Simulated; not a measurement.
Ti$_{2}$FeS$_{4}$: which magnetic order is lowest?

```
CELL_PARAMETERS angstrom
6.66979 -1.71850 0.00000
6.66979 1.71850 0.00000
-5.29463 0.00000 10.66395
ATOMIC_POSITIONS crystal
Ti 0.25000 0.25000 0.12500
Ti 0.75000 0.75000 0.37500
Fe 0.00000 0.00000 0.00000
S 0.37500 0.37500 0.02083
S 0.62500 0.62500 0.47917
S 0.87500 0.87500 0.27083
S 0.12500 0.12500 0.22917
Ti 0.25000 0.25000 0.62500
Ti 0.75000 0.75000 0.87500
Fe 0.00000 0.00000 0.50000
S 0.37500 0.37500 0.52084
S 0.62500 0.62500 0.97917
S 0.87500 0.87500 0.77083
S 0.12500 0.12500 0.72917
```

Method: PBE, PAW datasets, plane waves to 420 eV, 7×7×2 Γ-centred mesh, fermi-dirac occupations of width 0.050 eV. The atoms are fixed and numbered as listed; spin is collinear, without spin-orbit coupling.

The cycle has several fixed points for this cell. Moments (μB):

```
state   Fe3   Fe10  other atoms together  size of the net moment a cell
    A  2.80   2.80                 -0.74                           4.68
    B  2.82  -2.82                  0.00                           0.00
    C  0.00   0.00                  0.00                           0.00
```

Site moments are taken in small spheres that don't touch (radius about 0.4 of the atom's shortest bond), so those of the magnetic atoms read low, and they needn't add up to the net moment. State C was run without spin polarisation.

Rank the states by energy at zero smearing.

State A (parallel moments) is lowest; B (antiparallel, compensated) lies 4.8 meV above it, C (without moments) lies 82 meV above it, all counted an atom of the cell.

What does magnetism gain here?

82 meV an atom of the cell, or 571 meV for each Fe atom, against state C, which has none. In a metal like this the level decides whether moments form at all, so this is no ordering energy.

The cell is that of a Crystallography Open Database entry, unchanged but doubled along one cell vector so that moments can oppose. Note on the entry: the entry's cell lengths or inner coordinates differ somewhat from later room-temperature determinations.

Caveats: only orders that fit this cell and collinear spins were tried, so the true order may need a larger cell or canted moments; atoms and cell are not relaxed, and each state would relax in its own way; semilocal functionals without U often misplace the states of 3d oxides, halides and chalcogenides; a gapless lowest state in a 3d oxide, halide or chalcogenide is often a failure of the level, in order as well as gap; the k mesh is coarse, so differences of a few meV are uncertain where a state is a metal; one start a pattern, so a lower state of the same pattern may exist; the nearest magnetic pairs stand parallel in every state found, so their coupling isn't measured; the atoms stand off equilibrium, with forces up to 0.7 eV/Å.
